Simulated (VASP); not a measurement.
# Ti2C (R-3m) in VASP: further runs

One crystal, Ti2C, is run at these levels: LDA; tasks: single point.

Everything below comes from runs of VASP 6.6.1. Logs are shortened: lines on timing, memory, paths and dates and some standing lists are left out, and cuts for length are marked.

## 1. Starting point

It takes space group R-3m (No. 166, trigonal). The conventional cell has a = 3.081 Å, b = 3.081 Å, c = 14.441 Å, α = 90.00°, β = 90.00°, γ = 120.00°. Around Ti (site symmetry 3m) lie 3 C at 2.11 Å. C (site symmetry -3m) has 6 Ti at 2.11 Å as nearest neighbours.

The cell comes from a database or a generator and needn't be the stable form of this composition.

## 2. Single point, LDA

The input, INCAR:

```
PREC = Accurate ; ENCUT = 460
EDIFF = 1E-6 ; ISMEAR = 0
SIGMA = 0.05 ; LREAL = False
LASPH = True ; NELM = 100
ALGO = Normal ; ISIF = 2
LWAVE = False ; LCHARG = False
GGA = CA ; ADDGRID = False
```

The input, KPOINTS:

```
regular mesh
0
Gamma
  4 4 4
```

The input, POSCAR:

```
Ti2C
1.0
    1.5406981810      0.8895225095      4.8137698526
   -1.5406981810      0.8895225095      4.8137698526
    0.0000000000     -1.7790450191      4.8137698526
Ti C
2 1
Direct
    0.7545021700      0.7545021700      0.7545021700
    0.2454978300      0.2454978300      0.2454978300
    0.5000000000      0.5000000000      0.5000000000
```

Potentials or basis: VASP PAW LDA potentials, release 64 (Ti_sv, C).

Started as:

```console
$ cat potpaw_LDA.64/Ti_sv/POTCAR potpaw_LDA.64/C/POTCAR > POTCAR
$ mpirun -np 1 vasp_std > vasp.out
```

OUTCAR:

```text
PREC = Accurate
   ENCUT = 460
   EDIFF = 1E-6
   ISMEAR = 0
   LREAL = False
   LASPH = True
   NELM = 100
   ISIF = 2
   GGA = CA

 Found     13 irreducible k-points:

 Following reciprocal coordinates:
            Coordinates               Weight
  0.000000  0.000000  0.000000      1.000000
  0.250000  0.000000 -0.000000      6.000000
  0.500000  0.000000 -0.000000      3.000000
  0.250000  0.250000 -0.000000      6.000000
  0.500000  0.250000 -0.000000     12.000000
 -0.250000  0.250000  0.000000      6.000000
   k-points           NKPTS =     13   k-points in BZ     NKDIM =     13   number of bands    NBANDS=     18
   number of dos      NEDOS =    301   number of ions     NIONS =      3
   total plane-waves  NPLWV =  46656
   dimension x,y,z NGX =    36 NGY =   36 NGZ =   36
   dimension x,y,z NGXF=    72 NGYF=   72 NGZF=   72
   ions per type =               2   1
   NGX,Y,Z   is equivalent  to a cutoff of  11.66, 11.66, 11.66 a.u.
   NGXF,Y,Z  is equivalent  to a cutoff of  23.32, 23.32, 23.32 a.u.
 SYSTEM =  unknown system
   PREC   = accura    normal or accurate (medium, high low for compatibility)
   ISTART =      0    job   : 0-new  1-cont  2-samecut
   ICHARG =      2    charge: 1-file 2-atom 10-const
   ISPIN  =      1    spin polarized calculation?
   LNONCOLLINEAR =      F non collinear calculations
   LSORBIT =      F    spin-orbit coupling
   LASPH  =      T    aspherical Exc in radial PAW
   ENCUT  =  460.0 eV  33.81 Ry    5.81 a.u.   8.97  8.97  8.97*2*pi/ulx,y,z
   NELM   =    100;   NELMIN=  2; NELMDL= -5     # of ELM steps
   EDIFF  = 0.1E-05   stopping-criterion for ELM
   LREAL  =      F    real-space projection
   EDIFFG = 0.1E-04   stopping-criterion for IOM
   NSW    =      0    number of steps for IOM
   IBRION =     -1    ionic relax: 0-MD 1-quasi-New 2-CG
   NFREE  =      0    steps in history (QN), initial steepest desc. (CG)
   ISIF   =      2    stress and relaxation
   ISYM   =      2    0-nonsym 1-usesym 2-fastsym
   POTIM  = 0.5000    time-step for ionic-motion
   TEBEG  =    0.0;   TEEND  =   0.0 temperature during run
   PSTRESS=    0.0 pullay stress
   NELECT =      28.0000    total number of electrons
   NUPDOWN=      -1.0000    fix difference up-down
   EMIN   =  10.00;   EMAX   =-10.00  energy-range for DOS
   EFERMI =   0.00;   METHOD = LEGACY
   ISMEAR =     0;   SIGMA  =   0.05  broadening in eV -4-tet -1-fermi 0-gaus
   EFERMI_NEDOS =   21; number of points for ismear=-14 and -15
   IALGO  =     38    algorithm
   IMIX   =      4    mixing-type and parameters
     AMIX     =   0.40;   BMIX     =  1.00
     AMIX_MAG =   1.60;   BMIX_MAG =  1.00
  volume/ion in A,a.u.               =      13.19        89.04
  Fermi-wavevector in a.u.,A,eV,Ry     =   1.458670  2.756487 28.949376  2.127719
  Thomas-Fermi vector in A             =   2.575328
   LORBIT       =      0    0 simple, 1 ext, 2 COOP (PROOUT), +10 PAW based schemes
   GGA     = CA    functional components
   LHFCALC =     F    Hartree Fock is set to
   AEXX    =    0.0000 exact exchange contribution
   IVDW    =     0    specifies the selected vdW correction
   LEPSILON=     F    determine dielectric tensor
   LRPA    =     F    only Hartree local field effects (RPA)
 non-spin polarized calculation
 Gauss-broadening in eV      SIGMA  =   0.05
  energy-cutoff  :      460.00
  volume of cell :       39.58
 maximum number of plane-waves:       922
   NGX = 17   NGY = 17   NGZ = 17

 number of electron      27.9999999 magnetization

 Free energy of the ion-electron system (eV)
  ---------------------------------------------------
  ext. energy  EPLUGINS =         0.00000000
  ---------------------------------------------------
  free energy    TOTEN  =       -29.28048354 eV

  energy without entropy =      -29.27591689  energy(sigma->0) =      -29.27820022

 E-fermi :   8.2386     XC(G=0): -12.0974

 val. band max:        8.2381284236   @ k =  -0.2500   0.2500   0.0000
 cond. band min:       8.2743407502   @ k =   0.5000   0.0000  -0.0000
 fundamental gap:      0.0362123266
 Fermi energy:         8.2385738286

 k-point     1 :       0.0000    0.0000    0.0000
  band No.  band energies     occupation
      1     -47.8795      2.00000
      2     -47.7730      2.00000
      3     -24.8728      2.00000
      4     -24.3057      2.00000
      5     -24.3057      2.00000
      6     -24.2944      2.00000
      7     -24.2269      2.00000
      8     -24.2269      2.00000
      9      -3.0158      2.00000
     10       3.3419      2.00000
     11       5.6178      2.00000
     12       5.6178      2.00000
     13       6.2151      2.00000
     14       8.6227      0.00000
     15       8.6227      0.00000
     16       9.1187      0.00000
     17      10.0727      0.00000
     18      10.0727      0.00000

 k-point     2 :       0.2500    0.0000   -0.0000
  band No.  band energies     occupation
      1     -47.8415      2.00000
      2     -47.7651      2.00000
      3     -24.7737      2.00000
      4     -24.4830      2.00000
      5     -24.4005      2.00000
      6     -24.3465      2.00000
      7     -24.3405      2.00000
      8     -24.2664      2.00000
      9      -2.2810      2.00000
     10       4.2098      2.00000
     11       4.3223      2.00000
     12       5.7425      2.00000
     13       6.7518      2.00000
     14       7.7841      2.00000
     15       8.7816      0.00000
     16       9.2229      0.00000
     17       9.6495      0.00000
     18      10.4408      0.00000

 k-point     3 :       0.5000    0.0000   -0.0000
  band No.  band energies     occupation
      1     -47.7881      2.00000
      2     -47.7722      2.00000
      3     -24.6762      2.00000
      4     -24.6376      2.00000
      5     -24.5062      2.00000
      6     -24.4666      2.00000
      7     -24.3868      2.00000
      8     -24.3058      2.00000
      9      -1.5480      2.00000
     10       3.5302      2.00000
     11       5.1900      2.00000
     12       5.7307      2.00000
     13       6.9014      2.00000
     14       7.2154      2.00000
     15       8.2743      0.31171
     16       9.9556      0.00000
     17      10.8152      0.00000
     18      10.9936      0.00000

 k-point     4 :       0.2500    0.2500   -0.0000
  band No.  band energies     occupation
      1     -47.8397      2.00000
      2     -47.7668      2.00000
      3     -24.7788      2.00000
      4     -24.5167      2.00000
      5     -24.3919      2.00000
      6     -24.3683      2.00000
      7     -24.3093      2.00000
      8     -24.2442      2.00000
      9      -2.2542      2.00000
     10       3.7160      2.00000
     11       4.5812      2.00000
     12       5.7540      2.00000
     13       6.9937      2.00000
     14       7.7945      2.00000
     15       8.9118      0.00000
     16       9.1232      0.00000
     17      10.0220      0.00000
     18      10.1935      0.00000

 k-point     5 :       0.5000    0.2500   -0.0000
  band No.  band energies     occupation
      1     -47.7939      2.00000
      2     -47.7664      2.00000
      3     -24.7003      2.00000
      4     -24.6365      2.00000
      5     -24.5331      2.00000
      6     -24.4034      2.00000
      7     -24.3691      2.00000
      8     -24.3364      2.00000
      9      -1.5562      2.00000
     10       3.9274      2.00000
     11       4.8227      2.00000
     12       5.2503      2.00000
     13       7.1632      2.00000
     14       7.5434      2.00000
     15       8.5066      0.00000
     16       9.0690      0.00000
     17      10.6185      0.00000
     18      10.9883      0.00000

 k-point     6 :      -0.2500    0.2500    0.0000
  band No.  band energies     occupation
      1     -47.7979      2.00000
      2     -47.7624      2.00000
      3     -24.6814      2.00000
      4     -24.5783      2.00000
      5     -24.5624      2.00000
      6     -24.4497      2.00000
      7     -24.4030      2.00000
      8     -24.3054      2.00000
      9      -1.5652      2.00000
     10       3.8735      2.00000
     11       5.0374      2.00000
     12       5.2221      2.00000
     13       7.0228      2.00000
     14       7.8841      2.00000
     15       8.2381      1.01005
     16       8.9549      0.00000
     17      10.1903      0.00000
     18      11.0743      0.00000

 [... further k-points ...]

------------------------ aborting loop because EDIFF is reached ----------------------------------------

  FORCE on cell =-STRESS in cart. coord.  units (eV):
  Direction    XX          YY          ZZ          XY          YZ          ZX
  --------------------------------------------------------------------------------------
  -------------------------------------------------------------------------------------
  Total       -2.2850918     -2.2850918     -2.3614121      0.0000000      0.0000000      0.0000000
  in kB      -92.4917805    -92.4917805    -95.5809366      0.0000000      0.0000000      0.0000000
  external PRESSURE =     -93.5214992 kB  Pullay stress =       0.0000000 kB

 VOLUME and BASIS-vectors are now :
 -----------------------------------------------------------------------------
  energy-cutoff  :      460.00
  volume of cell :       39.58
      direct lattice vectors                 reciprocal lattice vectors
     1.540698181  0.889522510  4.813769853     0.324528195  0.187366441  0.069245798
    -1.540698181  0.889522510  4.813769853    -0.324528195  0.187366441  0.069245798
     0.000000000 -1.779045019  4.813769853     0.000000000 -0.374732882  0.069245798

 POSITION                                       TOTAL-FORCE (eV/Angst)
 -----------------------------------------------------------------------------------
      0.00000     -0.00000     10.89600        -0.000000     -0.000000      0.323022
      0.00000     -0.00000      3.54531        -0.000000      0.000000     -0.323022
      0.00000     -0.00000      7.22065         0.000000      0.000000     -0.000000
 -----------------------------------------------------------------------------------
    total drift:                               -0.000000      0.000000     -0.000000

  FREE ENERGIE OF THE ION-ELECTRON SYSTEM (eV)
  ---------------------------------------------------
  free  energy   TOTEN  =       -29.2804835384 eV

  energy  without entropy=      -29.2759168939  energy(sigma->0) =      -29.27820022
```

It took 14 s on 1 thread of AMD EPYC 9R14 (Zen 4), shared host; peak memory 0.13 GiB.

The run converged, but some of its settings lie outside the range that counts as converged, so its numbers aren't taken as properties of the crystal.

Results:

| Property | Result |
| --- | --- |
| Free energy | -29.2805 eV |
| Pressure | -9.4 GPa |
| Largest force | 0.323 eV/Å |
| Band gap on the k mesh | none (metal or under the smearing width) |

Caveat: the k mesh is coarse (spacing up to 0.60 Å⁻¹), so the values aren't converged; the cutoff is under 1.25 times the usual one of these potentials, so pressure, stress and relaxed cells hold a basis-set (Pulay) error.

## 3. Single point, LDA

INCAR is that of step 2.

KPOINTS is that of step 2.

The input, POSCAR:

```
Ti2C
1.0
    1.5406981810      0.8895225095      4.8137698526
   -1.5406981810      0.8895225095      4.8137698526
    0.0000000000     -1.7790450191      4.8137698526
Ti C
2 1
Direct
    0.7450900000      0.7988020000      0.7202090000
    0.2271710000      0.2861310000      0.2134460000
    0.5076900000      0.5134780000      0.4918170000
```

Potentials or basis: VASP PAW LDA potentials, release 64 (Ti_sv, C).

Started as:

```console
$ cat potpaw_LDA.64/Ti_sv/POTCAR potpaw_LDA.64/C/POTCAR > POTCAR
$ mpirun -np 1 vasp_std > vasp.out
```

Run time: 33 s. Hardware: 1 thread of AMD EPYC 9R14 (Zen 4), shared host; peak memory 0.14 GiB.

The run converged, but some of its settings lie outside the range that counts as converged, so its numbers aren't taken as properties of the crystal.

Results:

* Free energy: -29.1712 eV
* Pressure: -6.0 GPa
* Largest force: 1.816 eV/Å
* Band gap on the k mesh: none (metal or under the smearing width)

Caveat: the k mesh is coarse (spacing up to 0.60 Å⁻¹), so the values aren't converged; the cutoff is under 1.25 times the usual one of these potentials, so pressure, stress and relaxed cells hold a basis-set (Pulay) error.

## 4. Single point, LDA

Changes to INCAR since step 3:

```diff
@@ -2,3 +2,3 @@
 EDIFF = 1E-6 ; ISMEAR = 0
-SIGMA = 0.05 ; LREAL = False
+SIGMA = 0.5 ; LREAL = False
 LASPH = True ; NELM = 100
```

KPOINTS is that of step 3.

The input, POSCAR:

```
Ti2C
1.0
    1.5406981810      0.8895225095      4.8137698526
   -1.5406981810      0.8895225095      4.8137698526
    0.0000000000     -1.7790450191      4.8137698526
Ti C
2 1
Direct
    0.7545021700      0.7545021700      0.7545021700
    0.2454978300      0.2454978300      0.2454978300
    0.5000000000      0.5000000000      0.5000000000
```

Potentials or basis: VASP PAW LDA potentials, release 64 (Ti_sv, C).

Started as:

```console
$ cat potpaw_LDA.64/Ti_sv/POTCAR potpaw_LDA.64/C/POTCAR > POTCAR
$ mpirun -np 1 vasp_std > vasp.out
```

OUTCAR:

```text
PREC = Accurate
   ENCUT = 460
   EDIFF = 1E-6
   ISMEAR = 0
   LREAL = False
   LASPH = True
   NELM = 100
   ISIF = 2
   GGA = CA

 Found     13 irreducible k-points:

 Following reciprocal coordinates:
            Coordinates               Weight
  0.000000  0.000000  0.000000      1.000000
  0.250000  0.000000 -0.000000      6.000000
  0.500000  0.000000 -0.000000      3.000000
  0.250000  0.250000 -0.000000      6.000000
  0.500000  0.250000 -0.000000     12.000000
 -0.250000  0.250000  0.000000      6.000000
   k-points           NKPTS =     13   k-points in BZ     NKDIM =     13   number of bands    NBANDS=     18
   number of dos      NEDOS =    301   number of ions     NIONS =      3
   total plane-waves  NPLWV =  46656
   dimension x,y,z NGX =    36 NGY =   36 NGZ =   36
   dimension x,y,z NGXF=    72 NGYF=   72 NGZF=   72
   ions per type =               2   1
   NGX,Y,Z   is equivalent  to a cutoff of  11.66, 11.66, 11.66 a.u.
   NGXF,Y,Z  is equivalent  to a cutoff of  23.32, 23.32, 23.32 a.u.
 SYSTEM =  unknown system
   PREC   = accura    normal or accurate (medium, high low for compatibility)
   ISTART =      0    job   : 0-new  1-cont  2-samecut
   ICHARG =      2    charge: 1-file 2-atom 10-const
   ISPIN  =      1    spin polarized calculation?
   LNONCOLLINEAR =      F non collinear calculations
[... 56 lines left out ...]
 cond. band min:       8.2296395069   @ k =  -0.2500   0.2500   0.0000
 fundamental gap:      0.3407129887
 Fermi energy:         8.1008497911

 k-point     1 :       0.0000    0.0000    0.0000
  band No.  band energies     occupation
      1     -47.8713      2.00000
      2     -47.7648      2.00000
      3     -24.8356      2.00000
      4     -24.3134      2.00000
      5     -24.3134      2.00000
      6     -24.2558      2.00000
[... 103 lines left out ...]
      5     -24.5603      2.00000
      6     -24.4396      2.00000
[... 10 lines left out ...]
     17      10.2101      0.00000
     18      11.0691      0.00000

 [... further k-points ...]

------------------------ aborting loop because EDIFF is reached ----------------------------------------

  FORCE on cell =-STRESS in cart. coord.  units (eV):
  Direction    XX          YY          ZZ          XY          YZ          ZX
  --------------------------------------------------------------------------------------
  -------------------------------------------------------------------------------------
  Total       -2.1466998     -2.1466998     -1.8973517      0.0000000      0.0000000      0.0000000
  in kB      -86.8902046    -86.8902045    -76.7975447      0.0000000      0.0000000      0.0000000
  external PRESSURE =     -83.5259846 kB  Pullay stress =       0.0000000 kB

 VOLUME and BASIS-vectors are now :
 -----------------------------------------------------------------------------
  energy-cutoff  :      460.00
  volume of cell :       39.58
      direct lattice vectors                 reciprocal lattice vectors
     1.540698181  0.889522510  4.813769853     0.324528195  0.187366441  0.069245798
    -1.540698181  0.889522510  4.813769853    -0.324528195  0.187366441  0.069245798
     0.000000000 -1.779045019  4.813769853     0.000000000 -0.374732882  0.069245798

 POSITION                                       TOTAL-FORCE (eV/Angst)
 -----------------------------------------------------------------------------------
      0.00000     -0.00000     10.89600        -0.000000     -0.000000      0.207137
      0.00000     -0.00000      3.54531        -0.000000      0.000000     -0.207137
      0.00000     -0.00000      7.22065         0.000000      0.000000      0.000000
 -----------------------------------------------------------------------------------
    total drift:                               -0.000000      0.000000     -0.000000

  FREE ENERGIE OF THE ION-ELECTRON SYSTEM (eV)
  ---------------------------------------------------
  free  energy   TOTEN  =       -29.3958344713 eV

  energy  without entropy=      -29.1365798798  energy(sigma->0) =      -29.26620718
```

OSZICAR:

```text
N       E                     dE             d eps       ncg     rms          rms(c)
DAV:   1     0.288104551247E+03    0.28810E+03   -0.14633E+04   468   0.176E+03
DAV:   2     0.103802602807E+01   -0.28707E+03   -0.28280E+03   472   0.487E+02
DAV:   3    -0.352126337963E+02   -0.36251E+02   -0.35922E+02   810   0.148E+02
DAV:   4    -0.371542687071E+02   -0.19416E+01   -0.19380E+01   592   0.344E+01
DAV:   5    -0.372792101800E+02   -0.12494E+00   -0.12489E+00   762   0.675E+00    0.202E+01
DAV:   6    -0.297749089553E+02    0.75043E+01   -0.72163E+01   600   0.694E+01    0.616E+00
DAV:   7    -0.294075370854E+02    0.36737E+00   -0.51979E+00   700   0.197E+01    0.345E+00
DAV:   8    -0.293932694731E+02    0.14268E-01   -0.24657E-01   628   0.390E+00    0.103E+00
DAV:   9    -0.293949967874E+02   -0.17273E-02   -0.45615E-02   768   0.152E+00    0.412E-01
DAV:  10    -0.293957336760E+02   -0.73689E-03   -0.73036E-03   620   0.968E-01    0.956E-02
DAV:  11    -0.293958399196E+02   -0.10624E-03   -0.44836E-04   640   0.224E-01    0.363E-02
DAV:  12    -0.293958352761E+02    0.46435E-05   -0.78787E-05   732   0.779E-02    0.145E-02
DAV:  13    -0.293958344713E+02    0.80482E-06   -0.83308E-06   560   0.391E-02
   1 F= -.29395834E+02 E0= -.29266207E+02  d E =-.259255E+00
```

It took 13 s on 1 thread of AMD EPYC 9R14 (Zen 4), shared host; peak memory 0.13 GiB.

These settings aren't checked as converged: the numbers below hold their error.

What came out:

```yaml
Free_energy: -29.3958 eV
Pressure: -8.4 GPa
Largest_force: 0.207 eV/Å
Band_gap_on_the_k_mesh: none (metal or under the smearing width)
```

Caveat: the k mesh is coarse (spacing up to 0.60 Å⁻¹), so the values aren't converged; the cutoff is under 1.25 times the usual one of these potentials, so pressure, stress and relaxed cells hold a basis-set (Pulay) error.

## 5. For comparison

An earlier run on the cell as given: functional PBE; potentials or basis VASP PAW PBE potentials, release 64 (Ti_sv, C); cutoff 520 eV; k mesh 10 × 10 × 10; occupations fermi-dirac, width 0.05 eV; no spin polarisation.

* Pressure: 0.7 GPa
* Largest force: 0.043 eV/Å
* Band gap on the k mesh: none (metal or under the smearing width)
